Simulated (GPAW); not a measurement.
A run of GPAW 26.7.0:

run.py

```python
from ase import Atoms
from ase.eos import EquationOfState
from ase.io import Trajectory
from ase.units import GPa
from ase.parallel import parprint
from gpaw import GPAW, PW, setup_paths

setup_paths.insert(0, '.')

atoms = Atoms(['Ba', 'Ba', 'Br', 'Br', 'F', 'F'],
              cell=[[4.508, 0.0, 0.0],
                    [0.0, 4.508, 0.0],
                    [0.0, 0.0, 7.441]],
              scaled_positions=[[0.0, 0.5, 0.8089],
                                [0.5, 0.0, 0.1911],
                                [0.0, 0.5, 0.3503],
                                [0.5, 0.0, 0.6497],
                                [0.5, 0.5, 0.0],
                                [0.0, 0.0, 0.0]],
              pbc=True)

traj = Trajectory('eos.traj', 'w')
volumes, energies = [], []
for x in [0.94, 0.96, 0.98, 1.0, 1.02, 1.04, 1.06]:
    a = atoms.copy()
    a.set_cell(atoms.cell * x**(1 / 3), scale_atoms=True)
    calc = GPAW(mode=PW(800),
                xc='PBEsol',
                kpts={'size': (6, 6, 4), 'gamma': True},
                occupations={'name': 'fermi-dirac', 'width': 0.05},
                nbands=40,
                convergence={'density': 1e-05, 'energy': 1e-05},
                maxiter=150,
                txt=f'eos-{x:.2f}.txt')
    a.calc = calc
    energies.append(a.get_potential_energy(force_consistent=True))
    volumes.append(a.get_volume())
    p = -a.get_stress()[:3].mean() / GPa
    calc.write(f'eos-{x:.2f}.gpw')
    traj.write(a)
    parprint(f'{x:.2f} {volumes[-1]:10.4f} A^3 {energies[-1]:14.6f} eV {p:9.3f} GPa', flush=True)

v0, e0, B = EquationOfState(volumes, energies, eos='birchmurnaghan').fit()
parprint(f'V0 = {v0:.4f} A^3, E0 = {e0:.6f} eV, B0 = {B / GPa:.2f} GPa')
```

Potentials or basis: PAW data sets generated in the run's folder for this functional, pw.

Run with:

```sh
$ gpaw-setup -f PBEsol Ba Br F
$ OMP_NUM_THREADS=1 mpirun -n 4 gpaw python run.py
```

Hardware: 4 MPI ranks on Intel(R) Xeon(R) Platinum 8488C (Sapphire Rapids) (shared host).

Q: How long does it take, and how much memory?

A: Run time: 3.8 min on 4 MPI ranks on Intel(R) Xeon(R) Platinum 8488C (Sapphire Rapids) (shared host), peak memory 0.56 GiB a rank. Counts: scf iterations 77, plane waves 7384, bands 40, k points 30.
